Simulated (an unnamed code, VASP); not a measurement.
**Two plane-wave programs on AlPt**

The input INCAR:

```
PREC     = Accurate       # precision mode
ENCUT    = 520            # plane-wave cutoff, eV
EDIFF    = 1E-6           # SCF threshold, eV
ISMEAR   = 0              # smearing method
SIGMA    = 0.1            # smearing width, eV
LREAL    = False          # projectors in reciprocal space
LASPH    = True           # aspherical terms in the spheres
NELM     = 100            # most SCF steps
ALGO     = Normal         # electronic algorithm
ISIF     = 2              # what is computed and relaxed
LWAVE    = False          # write WAVECAR
LCHARG   = False          # write CHGCAR
GGA      = PE             # functional
NBANDS   = 36             # bands
```

KPOINTS

```
Automatic mesh
0
Gamma
  4 4 4
```

POSCAR

```
AlPt
1.0
    4.8789320700      0.0000000000      0.0000000000
    0.0000000000      4.8789320700      0.0000000000
    0.0000000000      0.0000000000      4.8789320700
Al Pt
4 4
Direct
    0.8440321000      0.8440321000      0.8440321000
    0.6559679000      0.1559679000      0.3440321000
    0.3440321000      0.6559679000      0.1559679000
    0.1559679000      0.3440321000      0.6559679000
    0.1550630600      0.1550630600      0.1550630600
    0.3449369400      0.8449369400      0.6550630600
    0.6550630600      0.3449369400      0.8449369400
    0.8449369400      0.6550630600      0.3449369400
```

Input for the unnamed code:

```yaml
crystal:
  lattice:
    - [4.87893207, 0.0, 0.0]
    - [0.0, 4.87893207, 0.0]
    - [0.0, 0.0, 4.87893207]
  atoms:
    - { symbol: Al, position: [0.8440321, 0.8440321, 0.8440321] }
    - { symbol: Al, position: [0.6559679, 0.1559679, 0.3440321] }
    - { symbol: Al, position: [0.3440321, 0.6559679, 0.1559679] }
    - { symbol: Al, position: [0.1559679, 0.3440321, 0.6559679] }
    - { symbol: Pt, position: [0.15506306, 0.15506306, 0.15506306] }
    - { symbol: Pt, position: [0.34493694, 0.84493694, 0.65506306] }
    - { symbol: Pt, position: [0.65506306, 0.34493694, 0.84493694] }
    - { symbol: Pt, position: [0.84493694, 0.65506306, 0.34493694] }
basis:
  ecutwfc: 420
kpoints:
  mp_grid: { grid: [4, 4, 4] }
hamiltonian:
  xc: pbe
scf:
  occupations: { method: gaussian, width: 0.1 }
output:
  forces: true
  stress: true
  eigenvalues: true
```

The cell is a database's computed one.

Alike in both runs: task single point; functional PBE; k mesh 4 × 4 × 4; occupations gaussian, width 0.1 eV; no spin polarisation.

```csv
,VASP,unnamed code
version,VASP 6.6.1,unnamed code
potentials or method,"VASP PAW PBE potentials, release 64 (Al, Pt)","scalar-relativistic, plane waves, PAW"
plane-wave cutoff (eV),520,420
valence electrons in the cell,52,84
```

```tsv
	VASP	unnamed code	unnamed code less VASP
gap on the k mesh at the Fermi level (eV)	none	none	-
pressure (GPa)	4.4	4.6	+0.20
rms of the force components (eV/Å)	0.013	0.013	+0.0001
```

Atom by atom the forces differ by 0.002 eV/Å (rms over components). A gap of «none» marks a metal or a gap that the smearing closes. The two sets of potentials don't hold the same shells in valence.

The runs have no spin-orbit coupling, so splittings on Pt are missing.

Time and hardware:

|  | unnamed code | VASP |
| --- | --- | --- |
| wall time | 5.7 s | not given |
| run on | 2 threads | 1 core |
| processor | AMD EPYC (Zen 3) | Intel Xeon Platinum 8488C (Sapphire Rapids) |
| launch command | `dft run input.yaml --threads 2 --pin off --max-ram 5120MiB --backend cpu --events-out ev --progress --plain --runs-dir out` | `mpirun -np 1 vasp_std > vasp.out` |

Each run was timed once on a host shared with other jobs, which can slow it. A time includes anything else that the run computed. The unnamed code was a development build. These times show the scale of the cost.
